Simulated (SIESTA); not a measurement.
The system is MoSeS, a slab with vacuum.

```
Mo Se S
1.0
     3.24981    0.00000    0.00000
    -1.62490    2.81442    0.00000
     0.00000    0.00000   22.18204
Mo Se S
2 2 2
Direct
  0.66667 0.33333 0.45028
  0.33333 0.66667 0.15159
  0.33333 0.66667 0.37457
  0.33333 0.66667 0.52594
  0.66667 0.33333 0.22068
  0.66667 0.33333 0.08254
```

| Property | Result |
| --- | --- |
| Program | SIESTA 5.4.2 |
| Task | single point |
| Functional | PBEsol |
| Potentials or basis | PseudoDojo 0.4 standard (PBEsol files) |
| Basis | DZP (energy shift 0.003 Ry; two zetas on semicore shells) |
| Grid cutoff | 800 Ry |
| Energy shift | 0.003 Ry |
| k mesh | 9 × 9 × 2 |
| Occupations | fermi-dirac, width 0.05 eV |
| Spin | no spin polarisation |

On this cell: largest force 0.680 eV/Å; band gap on the k mesh 0.81 eV, direct.

The same run follows on a disturbed copy (atoms moved at random, drawn with an rms of 0.05 Å):

```
Mo Se S
1.0
     3.24981    0.00000    0.00000
    -1.62490    2.81442    0.00000
     0.00000    0.00000   22.18204
Mo Se S
2 2 2
Direct
  0.67144 0.33046 0.44920
  0.34262 0.64422 0.15185
  0.32782 0.66894 0.37305
  0.33378 0.66602 0.52576
  0.64880 0.33347 0.21938
  0.67740 0.33510 0.08193
```

Problem. What changes?

Solution. The energy moves by +23.8 meV/atom; largest force 2.367 eV/Å; band gap on the k mesh 0.75 eV, direct.

Forces on the atoms (eV/Å):
```
Mo  -0.542  0.185  0.131
Mo  -1.676  1.343 -0.994
Se   0.366 -0.123 -0.511
Se   0.172 -0.062  0.297
S    1.350 -0.750  1.103
S    0.327 -0.591 -0.025
```

Stress tensor (GPa, compression positive):
```
 0.00 -0.28  0.93
-0.28 -0.58 -0.09
 0.93 -0.09  1.98
```

Caveats: the basis of atomic orbitals isn't converged, which shifts pressures, moduli and gaps.

A k mesh can miss the band edges.

Run times: of two timed runs behind this (PBEsol single point; inputs of 6 atoms), the shorter needed 3.9 min of wall time and the longer 4.1 min, on one thread of AMD EPYC 7R43 (Zen 3). Launch command: `siesta MoSeS.fdf > MoSeS.out 2>&1`. The hosts were shared with other jobs.
